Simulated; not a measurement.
Debugging a reaction energy of NaMgF3 from NaF and MgF2 (the DFT code, driven from Python).

Run as a notebook:

```python
from collections import Counter
import warnings

import dft
import numpy as np
```

```python
PHASES = {
    "NaMgF3 Pm-3m": (
        [(3.876, 0.0, 0.0), (0.0, 3.876, 0.0), (0.0, 0.0, 3.876)],
        [
            ("Na", (0.0, 0.0, 0.0)),
            ("Mg", (0.5, 0.5, 0.5)),
            ("F", (0.5, 0.5, 0.0)),
            ("F", (0.0, 0.5, 0.5)),
            ("F", (0.5, 0.0, 0.5)),
        ],
    ),
    "NaF Fm-3m": (
        [(0.0, 2.32, 2.32), (2.32, 0.0, 2.32), (2.32, 2.32, 0.0)],
        [
            ("Na", (0.0, 0.0, 0.0)),
            ("F", (0.5, 0.5, 0.5)),
        ],
    ),
    "MgF2 P4_2/mnm": (
        [(4.625, 0.0, 0.0), (0.0, 4.625, 0.0), (0.0, 0.0, 3.052)],
        [
            ("Mg", (0.0, 0.0, 0.0)),
            ("Mg", (0.5, 0.5, 0.5)),
            ("F", (0.303, 0.303, 0.0)),
            ("F", (0.197, 0.803, 0.5)),
            ("F", (0.697, 0.697, 0.0)),
            ("F", (0.803, 0.197, 0.5)),
        ],
    ),
}
```

```python
def build(vectors, sites):
    crystal = dft.Crystal(lattice=dft.Lattice.of(vectors))
    for symbol, position in sites:
        crystal = crystal.atom(symbol, position)
    return crystal
```

```python
def solve(name, crystal):
    calc = (
        crystal.calculation()
        .scf(tolerance=1e-10)
        .functional("r2SCAN")
        .basis(24 * dft.Ha)
        .occupations("fixed")
        .stress()
    )
    calc = calc.relax(force_tolerance=0.03, max_steps=30, fix_cell=["shape"])
    return calc.run(threads=1)
```

```python
def counts(outcome):
    return Counter(site.symbol for site in outcome.lattice.sites)
```

```python
def volume_per_atom(outcome):
    return abs(np.linalg.det(outcome.lattice.cell_ang)) / len(outcome.lattice.sites)
```

```python
warnings.simplefilter("ignore")
```

```python
phases = {name: build(*cell) for name, cell in PHASES.items()}
```

```python
done = {}
for name, crystal in phases.items():
    done[name] = solve(name, crystal)
    print(f"{name}: {done[name].report['energy_sigma0_ev']:.4f} eV, {len(done[name].lattice.sites)} atoms")

# balance the reaction cell by cell
elements = sorted(counts(done["NaMgF3 Pm-3m"]))
matrix = np.array([[counts(done[name])[e] for name in ("NaF Fm-3m", "MgF2 P4_2/mnm")] for e in elements], float)
x = np.linalg.lstsq(matrix, [counts(done["NaMgF3 Pm-3m"])[e] for e in elements], rcond=None)[0]
energy = done["NaMgF3 Pm-3m"].report["energy_sigma0_ev"] - sum(k * done[name].report["energy_sigma0_ev"] for k, name in zip(x, ("NaF Fm-3m", "MgF2 P4_2/mnm")))
n = len(done["NaMgF3 Pm-3m"].lattice.sites)
before = sum(k * len(done[name].lattice.sites) * volume_per_atom(done[name]) for k, name in zip(x, ("NaF Fm-3m", "MgF2 P4_2/mnm"))) / n
print(f"{x[0]:.3f} cells of NaF Fm-3m + {x[1]:.3f} cells of MgF2 P4_2/mnm -> 1 cell of NaMgF3 Pm-3m")
print(f"reaction energy {1000 * energy / n:+.1f} meV/atom ({96.4853 * energy / n:+.2f} kJ per mole of atoms)")
print(f"volume per atom {before:.3f} -> {volume_per_atom(done['NaMgF3 Pm-3m']):.3f} A^3")
```

    Traceback (most recent call last):
      File "<cell 9>", line 3, in <module>
        done[name] = solve(name, crystal)
                     ~~~~~^^^^^^^^^^^^^^^
      File "<cell 4>", line 11, in solve
        return calc.run(threads=1)
               ~~~~~~~~^^^^^^^^^^^
      ...
    dft.errors.InputError: no k-points: add .kpoints(mesh), or .kpoints with spacing=, density= or length=, or points= for k-points listed one by one  [kpoints.mp_grid]

Find the fault and give the corrected session.

The fault: the k-points aren't stated. Mended:

```diff
--- before
+++ after
@@
         .basis(24 * dft.Ha)
+        .kpoints(spacing=0.3)
         .occupations("fixed")
```

The cells in order, each with its output:

(earlier cells as before)

In [4]:
```python
def solve(name, crystal):
    calc = (
        crystal.calculation()
        .scf(tolerance=1e-10)
        .functional("r2SCAN")
        .basis(24 * dft.Ha)
        .kpoints(spacing=0.3)
        .occupations("fixed")
        .stress()
    )
    calc = calc.relax(force_tolerance=0.03, max_steps=30, fix_cell=["shape"])
    return calc.run(threads=1)
```

In [5]:
```python
def counts(outcome):
    return Counter(site.symbol for site in outcome.lattice.sites)
```

In [6]:
```python
def volume_per_atom(outcome):
    return abs(np.linalg.det(outcome.lattice.cell_ang)) / len(outcome.lattice.sites)
```

In [7]:
```python
warnings.simplefilter("ignore")
```

In [8]:
```python
phases = {name: build(*cell) for name, cell in PHASES.items()}
```

In [9]:
```python
done = {}
for name, crystal in phases.items():
    done[name] = solve(name, crystal)
    print(f"{name}: {done[name].report['energy_sigma0_ev']:.4f} eV, {len(done[name].lattice.sites)} atoms")

# balance the reaction cell by cell
elements = sorted(counts(done["NaMgF3 Pm-3m"]))
matrix = np.array([[counts(done[name])[e] for name in ("NaF Fm-3m", "MgF2 P4_2/mnm")] for e in elements], float)
x = np.linalg.lstsq(matrix, [counts(done["NaMgF3 Pm-3m"])[e] for e in elements], rcond=None)[0]
energy = done["NaMgF3 Pm-3m"].report["energy_sigma0_ev"] - sum(k * done[name].report["energy_sigma0_ev"] for k, name in zip(x, ("NaF Fm-3m", "MgF2 P4_2/mnm")))
n = len(done["NaMgF3 Pm-3m"].lattice.sites)
before = sum(k * len(done[name].lattice.sites) * volume_per_atom(done[name]) for k, name in zip(x, ("NaF Fm-3m", "MgF2 P4_2/mnm"))) / n
print(f"{x[0]:.3f} cells of NaF Fm-3m + {x[1]:.3f} cells of MgF2 P4_2/mnm -> 1 cell of NaMgF3 Pm-3m")
print(f"reaction energy {1000 * energy / n:+.1f} meV/atom ({96.4853 * energy / n:+.2f} kJ per mole of atoms)")
print(f"volume per atom {before:.3f} -> {volume_per_atom(done['NaMgF3 Pm-3m']):.3f} A^3")
```
```text
NaMgF3 Pm-3m: -5852.9207 eV, 5 atoms
NaF Fm-3m: -2301.3784 eV, 2 atoms
MgF2 P4_2/mnm: -7103.2750 eV, 6 atoms
1.000 cells of NaF Fm-3m + 0.500 cells of MgF2 P4_2/mnm -> 1 cell of NaMgF3 Pm-3m
reaction energy +19.0 meV/atom (+1.84 kJ per mole of atoms)
volume per atom 11.353 -> 11.741 A^3
```

Caveats:
- Total energies depend on the potentials; only differences at equal settings carry meaning.
- Atoms and volume are relaxed with the cell's shape held, which in cells of lower than cubic symmetry can hide stresses and shift volumes.
- Of the deposited cell: it was measured well above room temperature.
- The cells come from databases of deposited and of computed structures, and not all need be stable phases.
- The reactants and the product are the structures named, not necessarily the lowest of each compound, so sign and change of volume hang on that choice. A semilocal functional's error on such energies is often 0.05 to 0.1 eV an atom, and 0.1 to 0.3 eV against gases such as O2 or F2.
- Wall time of the script: 73 s on 1 thread of Arm Neoverse V1, on a shared host, peak memory 0.66 GiB.
